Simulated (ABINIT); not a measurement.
# AlP (F-43m) in ABINIT: settings compared

The runs below take AlP through relaxation of cell and atoms, single point, with PBE, LDA-PZ.

Program: ABINIT 10.8.3 (patched build). These are calculated values, not measurements. Logs are shortened: lines on timing, memory, paths and dates and some standing lists are left out, and cuts for length are marked. The log counts tension as positive stress, the text compression.

**What was measured.**

From a printed reference work, data compilation, for a bulk crystal of AlP at 4.2 K: band gap 2.505 eV (indirect).

The results are compared with them further down.

## 1. Starting point

The structure is cubic, space group F-43m (No. 216). The conventional cell has a = 5.451 Å, b = 5.451 Å, c = 5.451 Å, α = 90.00°, β = 90.00°, γ = 90.00°. P (site symmetry -43m) has 4 Al at 2.36 Å as nearest neighbours. Around Al (site symmetry -43m) lie 4 P at 2.36 Å.

## 2. Relaxation of cell and atoms, PBE

The input, run.abi:

```
# Pseudopotentials
pp_dirpath "./"
pseudos "P.upf, Al.upf"

# Structure
acell 3*1.0 Angstrom
rprim
     0.0000000000     2.7255000000     2.7255000000
     2.7255000000     0.0000000000     2.7255000000
     2.7255000000     2.7255000000     0.0000000000
ntypat 2
znucl 15 13
natom 2
typat 1 2
chkprim 0
chksymtnons 0
tolsym 1.0e-6
xred
            3/4            3/4            3/4
            0.0            0.0            0.0

# Plane-wave basis
ecut 22.0
ecutsm 0.5

# k points
kptopt 1
ngkpt 6 6 6
nshiftk 1
shiftk 0.0 0.0 0.0

# Exchange and correlation
ixc 11

# Bands and occupations
nband 8
occopt 3
tsmear 0.05 eV

# SCF cycle
nstep 80
tolvrs 1.0e-12

# Output
iomode 3
prteig 0
prtebands 0
prtwf 0
prtden 0

# Relaxation
ionmov 2
optcell 2
ntime 50
tolmxf 2.0e-5
dilatmx 1.08
```

Potentials or basis: PseudoDojo NC SR PBE v0.4.1 standard.

The run is started by

```
$ abinit run.abi > log 2>&1
```

run.abo:

```text
.Version 10.8.3 of ABINIT
 Symmetries : space group F-4 3 m (#216); Bravais cF (face-center cubic)
================================================================================
 Values of the parameters that define the memory need of the present run
     intxc =       0    ionmov =       2      iscf =       7    lmnmax =       6
     lnmax =       6     mgfft =      36  mpssoang =       3    mqgrid =    3001
     natom =       2  nloc_mem =       1    nspden =       1   nspinor =       1
    nsppol =       1      nsym =      24    n1xccc =    2501    ntypat =       2
    occopt =       3   xclevel =       2
       mpw =        1714          nfft =       46656          nkpt =          16
================================================================================
================================================================================

--------------------------------------------------------------------------------
------------- Echo of variables that govern the present computation ------------
--------------------------------------------------------------------------------
 -outvars: echo values of preprocessed input variables --------
            acell      1.8897261259E+00  1.8897261259E+00  1.8897261259E+00 Bohr
              amu      3.09737620E+01  2.69815390E+01
          chkprim           0
      chksymtnons           0
          dilatmx      1.08000000E+00
             ecut      2.20000000E+01 Hartree
           ecutsm      5.00000000E-01 Hartree
           ionmov           2
              ixc          11
         kptrlatt        6    0    0      0    6    0      0    0    6
          kptrlen      4.37030052E+01
            natom           2
            nband           8
            ngfft          36      36      36
             nkpt          16
            nstep          80
             nsym          24
            ntime          50
           ntypat           2
           occopt           3
          optcell           2
           prtden           0
        prtebands           0
           prteig           0
            prtwf           0
            rprim      0.0000000000E+00  2.7255000000E+00  2.7255000000E+00
                       2.7255000000E+00  0.0000000000E+00  2.7255000000E+00
                       2.7255000000E+00  2.7255000000E+00  0.0000000000E+00
          spgroup         216
           tolmxf      2.00000000E-05
           tolsym      1.00000000E-06
           tolvrs      1.00000000E-12
           tsmear      1.83746611E-03 Hartree
            typat      1  2
           xangst      4.0882500000E+00  4.0882500000E+00  4.0882500000E+00
                       0.0000000000E+00  0.0000000000E+00  0.0000000000E+00
            xcart      7.7256728342E+00  7.7256728342E+00  7.7256728342E+00
                       0.0000000000E+00  0.0000000000E+00  0.0000000000E+00
             xred      7.5000000000E-01  7.5000000000E-01  7.5000000000E-01
                       0.0000000000E+00  0.0000000000E+00  0.0000000000E+00
[... 434 lines left out ...]
 Difference of energy with previous step (new-old):
           Absolute (Ha)=-2.65119E-07
           Relative     =-2.85427E-08

 At Broyd/MD step   4, gradients are converged :
  max grad (force/stress) = 6.3122E-06 < tolmxf= 2.0000E-05 ha/bohr (free atoms)

================================================================================

 ----iterations are completed or convergence reached----

 Mean square residual over all n,k,spin=   71.452E-16; max=  40.605E-14
 reduced coordinates (array xred) for    2 atoms
       0.750000000000      0.750000000000      0.750000000000
       0.000000000000      0.000000000000     -0.000000000000
 rms dE/dt=  2.4532E-29; max dE/dt=  3.3658E-29; dE/dt below (all hartree)
    1       0.000000000000      0.000000000000     -0.000000000000
    2       0.000000000000      0.000000000000     -0.000000000000

 cartesian coordinates (angstrom) at end:
    1      4.13041992554774     4.13041992554774     4.13041992554774
    2     -0.00000000000000    -0.00000000000000     0.00000000000000

 cartesian forces (hartree/bohr) at end:
    1      0.00000000000000     0.00000000000000    -0.00000000000000
    2     -0.00000000000000    -0.00000000000000     0.00000000000000
 frms,max,avg= 2.3223321E-30 3.6383951E-30   0.000E+00  0.000E+00  0.000E+00 h/b

 cartesian forces (eV/Angstrom) at end:
    1      0.00000000000000     0.00000000000000    -0.00000000000000
    2     -0.00000000000000    -0.00000000000000     0.00000000000000
 frms,max,avg= 1.1941912E-28 1.8709380E-28   0.000E+00  0.000E+00  0.000E+00 e/A
 length scales=  7.358966285290  7.358966285290  7.358966285290 bohr
              =  3.894197251337  3.894197251337  3.894197251337 angstroms
 Fermi (or HOMO) energy (hartree) =   0.16288   Average Vxc (hartree)=  -0.32941
 Eigenvalues (hartree) for nkpt=  16  k points:
 kpt#   1, nband=  8, wtk=  0.00463, kpt=  0.0000  0.0000  0.0000 (reduced coord)
  -0.28456    0.13301    0.13301    0.13301    0.24568    0.29910    0.29910    0.29910
      occupation numbers for kpt#   1
   2.00000    2.00000    2.00000    2.00000    0.00000    0.00000    0.00000    0.00000
 prteigrs : prtvol=0 or 1, do not print more k-points.

--- !EnergyTerms
iteration_state     : {dtset: 1, itime: 4, icycle: 1, }
comment             : Components of total free energy in Hartree
kinetic             :  3.36732160504181E+00
hartree             :  9.40930293086989E-01
xc                  : -3.13821481776764E+00
Ewald energy        : -8.64518100081786E+00
psp_core            :  3.44660460526576E-01
local_psp           : -3.55638152812000E+00
non_local_psp       :  1.39837563090377E+00
internal            : -9.28848935714635E+00
'-kT*entropy'       : -1.62815318399147E-10
total_energy        : -9.28848935730917E+00
total_energy_eV     : -2.52752671543424E+02
band_energy         : -2.24752810343453E-01
...

 Cartesian components of stress tensor (hartree/bohr^3)
  sigma(1 1)= -6.31216607E-08  sigma(3 2)=  0.00000000E+00
  sigma(2 2)= -6.31216607E-08  sigma(3 1)=  0.00000000E+00
  sigma(3 3)= -6.31216607E-08  sigma(2 1)=  0.00000000E+00

-Cartesian components of stress tensor (GPa)         [Pressure=  1.8571E-03 GPa]
- sigma(1 1)= -1.85710337E-03  sigma(3 2)=  0.00000000E+00
- sigma(2 2)= -1.85710337E-03  sigma(3 1)=  0.00000000E+00
- sigma(3 3)= -1.85710337E-03  sigma(2 1)=  0.00000000E+00

== END DATASET(S) ==============================================================
================================================================================

 -outvars: echo values of variables after computation  --------
            acell      7.3589662853E+00  7.3589662853E+00  7.3589662853E+00 Bohr
           etotal     -9.2884893573E+00
            fcart      1.2127983717E-30  1.2127983717E-30 -3.6383951150E-30
                      -1.2127983717E-30 -1.2127983717E-30  3.6383951150E-30
            rprim      0.0000000000E+00  7.0710678119E-01  7.0710678119E-01
                       7.0710678119E-01  0.0000000000E+00  7.0710678119E-01
                       7.0710678119E-01  7.0710678119E-01  0.0000000000E+00
           strten     -6.3121660671E-08 -6.3121660671E-08 -6.3121660672E-08
                       0.0000000000E+00  0.0000000000E+00  0.0000000000E+00
           xangst      4.1304199255E+00  4.1304199255E+00  4.1304199255E+00
                      -2.5857814153E-31 -2.5857814153E-31  7.7573442459E-31
             xred      7.5000000000E-01  7.5000000000E-01  7.5000000000E-01
                       1.4085754692E-31  1.4085754692E-31 -2.3476257819E-31
 Calculation completed.
```

Run time: 26 s. Hardware: 1 thread of Arm Neoverse V1, shared host; peak memory 0.07 GiB.

Results:

```yaml
Free_energy: -252.7527 eV
Relaxed_volume: 20.88 Å³/atom
Relaxed_cell: a = 3.894 Å, b = 3.894 Å, c = 3.894 Å, α = 60.00°, β = 60.00°, γ = 60.00°
Space_group_after_relaxing_to_0.05_Å: F-43m (No. 216)
Energy_gained_by_relaxing: 5.2 meV/atom
Ionic_steps: 4
Pressure_after_relaxing: 0.0 GPa
Band_gap_on_the_k_mesh: 1.62 eV, indirect (least direct gap 3.07 eV)
```

The path:
| step | energy change (eV) | largest force (eV/Å) | pressure (GPa) | volume (Å³) |
| --- | --- | --- | --- | --- |
| 1 | 0.0000 | 0.0000 | 2.71 | 40.49 |
| 2 | -0.0049 | 0.0000 | 1.95 | 40.83 |
| 3 | -0.0104 | 0.0000 | 0.07 | 41.72 |
| 4 | -0.0104 | 0.0000 | 0.00 | 41.76 |

Final structure:
```xyz
2
Lattice="0.0000 2.7536 2.7536 2.7536 0.0000 2.7536 2.7536 2.7536 0.0000" Properties=species:S:1:pos:R:3 pbc="T T T"
P     4.1304    4.1304    4.1304
Al    0.0000    0.0000    0.0000
```

A k mesh can miss the band edges. As with any semilocal functional, this PBE gap is likely too small.

## 3. Single point, PBE (cell relaxed)

The input, run.abi:

```
pp_dirpath "./"
pseudos "P.upf, Al.upf"

acell 3*1.0
rprim
     0.0000000000     5.2035749712     5.2035749712
     5.2035749712     0.0000000000     5.2035749712
     5.2035749712     5.2035749712     0.0000000000
ntypat 2
znucl 15 13
natom 2
typat 1 2
xred
     0.7500000000     0.7500000000     0.7500000000
     0.0000000000     0.0000000000     0.0000000000
chkprim 0
chksymtnons 0
tolsym 1.0e-6

ecut 22.0

kptopt 1
ngkpt 6 6 6
nshiftk 1
shiftk 0.0 0.0 0.0

ixc 11

nband 8
occopt 3
tsmear 0.05 eV

nstep 100
tolvrs 1.0e-10

iomode 3
prtwf 0
prteig 0
prtebands 0
enunit 2
prtvol 2
prtden 1
prtvha 1
prtvclmb 1
prtpot 1
prtelf 1
```

Potentials or basis: PseudoDojo NC SR PBE v0.4.1 standard.

The run is started by

```
$ abinit run.abi > log 2>&1
```

It took 6.1 s on 1 thread of Arm Neoverse V1, shared host; peak memory 0.07 GiB.

Results (log left out):

| Quantity | Value |
| --- | --- |
| Free energy | -252.7527 eV |
| Pressure | 0.0 GPa |
| Band gap on the k mesh | 1.62 eV, indirect (least direct gap 3.07 eV) |
| Valence electrons inside the program's atomic spheres | P 2.85; Al 0.90 |

Levels at points of the mesh, in eV from the valence-band top:
```csv
k point,band 1,band 2,band 3,band 4,band 5,band 6,band 7,band 8
"(0.00, 0.00, 0.00)",-11.36,0.00,0.00,0.00,3.07,4.52,4.52,4.52
"(0.50, 0.00, 0.00)",-9.75,-5.42,-0.75,-0.75,2.71,4.80,4.80,8.20
"(0.50, 0.50, 0.00)",-9.11,-5.22,-2.05,-2.05,1.62,2.48,10.83,10.83
```

A k mesh can miss the band edges.

## 4. Single point, PBE

The input, run.abi:

```
pp_dirpath "./"
pseudos "P.upf, Al.upf"

acell 3.8544390642 3.8544390642 3.8544390642 Angstrom
rprim
     0.0000000000     0.7071067812     0.7071067812
     0.7071067812     0.0000000000     0.7071067812
     0.7071067812     0.7071067812     0.0000000000
ntypat 2
znucl 15 13
natom 2
typat 1 2
xcart
     7.7256728290     7.7256728290     7.7256728290
     0.0000000000     0.0000000000     0.0000000000

ecut 16.0

kptopt 1
ngkpt 6 6 6
nshiftk 1
shiftk 0.0 0.0 0.0

ixc 11

nband 8
occopt 3
tsmear 0.00183747

nstep 100
tolvrs 1.0e-10

iomode 3
prtwf 0
prtden 0
prteig 0
prtebands 0
enunit 2
```

Potentials or basis: PseudoDojo NC SR PBE v0.4.1 standard.

The run is started by

```
$ abinit run.abi > log 2>&1
```

run.abo:

```text
.Version 10.8.3 of ABINIT
 Symmetries : space group F-4 3 m (#216); Bravais cF (face-center cubic)
================================================================================
 Values of the parameters that define the memory need of the present run
     intxc =       0    ionmov =       0      iscf =       7    lmnmax =       6
     lnmax =       6     mgfft =      30  mpssoang =       3    mqgrid =    3001
     natom =       2  nloc_mem =       1    nspden =       1   nspinor =       1
    nsppol =       1      nsym =      24    n1xccc =    2501    ntypat =       2
    occopt =       3   xclevel =       2
       mpw =         853          nfft =       27000          nkpt =          16
================================================================================
================================================================================

--------------------------------------------------------------------------------
------------- Echo of variables that govern the present computation ------------
[... 208 lines left out ...]
- sigma(3 3)= -2.57211543E+00  sigma(2 1)=  0.00000000E+00

== END DATASET(S) ==============================================================
================================================================================

 -outvars: echo values of variables after computation  --------
            acell      7.2838342003E+00  7.2838342003E+00  7.2838342003E+00 Bohr
           etotal     -9.2879383220E+00
            fcart      1.2253082761E-29  1.2253082761E-29 -3.6759248284E-29
                      -1.2253082761E-29 -1.2253082761E-29  3.6759248284E-29
            rprim      0.0000000000E+00  7.0710678120E-01  7.0710678120E-01
                       7.0710678120E-01  0.0000000000E+00  7.0710678120E-01
                       7.0710678120E-01  7.0710678120E-01  0.0000000000E+00
           strten     -8.7424426565E-05 -8.7424426565E-05 -8.7424426565E-05
                       0.0000000000E+00  0.0000000000E+00  0.0000000000E+00
           xangst      4.0882499972E+00  4.0882499972E+00  4.0882499972E+00
                      -2.8012097755E-09 -2.8012097755E-09 -2.8012097755E-09
             xred      7.4999999949E-01  7.4999999949E-01  7.4999999949E-01
                      -5.1388915345E-10 -5.1388915345E-10 -5.1388915345E-10
 Calculation completed.
```

Wall time 4.8 s (1 thread of Arm Neoverse V1, shared host); peak memory 0.08 GiB.

Results:

* Free energy: -252.7377 eV
* Pressure: 2.6 GPa
* Band gap on the k mesh: 1.56 eV, indirect (least direct gap 3.32 eV)
* Valence electrons inside the program's atomic spheres: P 2.85; Al 0.92

Levels at points of the mesh, in eV from the valence-band top:
```tsv
k point	band 1	band 2	band 3	band 4	band 5	band 6	band 7	band 8
(0.00, 0.00, 0.00)	-11.54	0.00	0.00	0.00	3.32	4.57	4.57	4.57
(0.50, 0.00, 0.00)	-9.85	-5.55	-0.77	-0.77	2.83	4.82	4.82	8.28
(0.50, 0.50, 0.00)	-9.18	-5.33	-2.12	-2.12	1.56	2.47	11.10	11.10
```

## 5. Single point, LDA-PZ

The input, run.abi:

```
# Pseudopotentials
pp_dirpath "./"
pseudos "P.upf, Al.upf"

# Structure
acell 3.8544390642 3.8544390642 3.8544390642 Angstrom
rprim
     0.0000000000     0.7071067812     0.7071067812
     0.7071067812     0.0000000000     0.7071067812
     0.7071067812     0.7071067812     0.0000000000
ntypat 2
znucl 15 13
natom 2
typat 1 2
xcart
     4.0882500000     4.0882500000     4.0882500000
     0.0000000000     0.0000000000     0.0000000000 Angstrom

# Plane-wave basis
ecut 18.0

# k points
kptopt 1
ngkpt 6 6 6
nshiftk 1
shiftk 0.0 0.0 0.0

# Exchange and correlation
ixc 2

# Bands and occupations
nband 8
occopt 3
tsmear 0.05 eV

# SCF cycle
nstep 100
tolvrs 1.0e-10

# Output
iomode 3
prtwf 0
prteig 0
prtebands 0
prtvol 2
prtden 1
prtvha 1
prtvclmb 1
prtpot 1
prtelf 1
```

Potentials or basis: PseudoDojo NC SR LDA v0.4.1 standard.

The run is started by

```
$ abinit run.abi > log 2>&1
```

It took 4.8 s on 1 thread of Arm Neoverse V1, shared host; peak memory 0.06 GiB.

The run converged. Its results:

| Property | Result |
| --- | --- |
| Free energy | -254.8067 eV |
| Pressure | -1.1 GPa |
| Band gap on the k mesh | 1.44 eV, indirect (least direct gap 3.13 eV) |
| Valence electrons inside the program's atomic spheres | P 2.85; Al 0.94 |

Levels at points of the mesh, in eV from the valence-band top:
| k point | band 1 | band 2 | band 3 | band 4 | band 5 | band 6 | band 7 | band 8 |
| --- | --- | --- | --- | --- | --- | --- | --- | --- |
| (0.00, 0.00, 0.00) | -11.54 | 0.00 | 0.00 | 0.00 | 3.13 | 4.48 | 4.48 | 4.48 |
| (0.50, 0.00, 0.00) | -9.84 | -5.61 | -0.77 | -0.77 | 2.67 | 4.74 | 4.74 | 8.09 |
| (0.50, 0.50, 0.00) | -9.16 | -5.37 | -2.13 | -2.13 | 1.44 | 2.33 | 10.92 | 10.92 |

## 6. Summary

| task | level | potentials or basis | cell | cutoff (eV) | cell freedom (optcell) | optimiser (ionmov) | cutoff smearing ecutsm (Ha) | force stop (Ha/bohr) | gap on the mesh (eV) | pressure (GPa) |
| --- | --- | --- | --- | --- | --- | --- | --- | --- | --- | --- |
| relaxation of cell and atoms | PBE | PseudoDojo NC SR PBE v0.4.1 standard | relaxed | 599 | 2 | 2 | 0.5 | 2e-05 | 1.62 | 0.0 |
| single point | PBE | PseudoDojo NC SR PBE v0.4.1 standard | cell relaxed | 599 | - | - | - | - | 1.62 | 0.0 |
| single point | PBE | PseudoDojo NC SR PBE v0.4.1 standard | as given | 435 | - | - | - | - | 1.56 | 2.6 |
| single point | LDA-PZ | PseudoDojo NC SR LDA v0.4.1 standard | as given | 490 | - | - | - | - | 1.44 | -1.1 |

Alike in all rows: no spin polarisation; k mesh 6 × 6 × 6; smearing fermi-dirac 0.05 eV.

Absolute energies hang on the potentials; compare differences alone.

## 7. How close it comes

Step 4. A measured gap of AlP is 2.505 eV (indirect; 4.2 K; a printed reference work, data compilation); the calculated 1.56 eV misses it by -0.94 eV. The value is that of PBE on a finite k mesh, which can miss the band edges, without temperature or zero-point motion. Semilocal functionals fall short of measured gaps as a rule.

Step 5. Measured gap of AlP: 2.505 eV (indirect; 4.2 K; a printed reference work, data compilation). This calculation gives 1.44 eV (-1.07 eV). The value is that of LDA-PZ on a finite k mesh, which can miss the band edges, without temperature or zero-point motion. Semilocal functionals fall short of measured gaps as a rule.
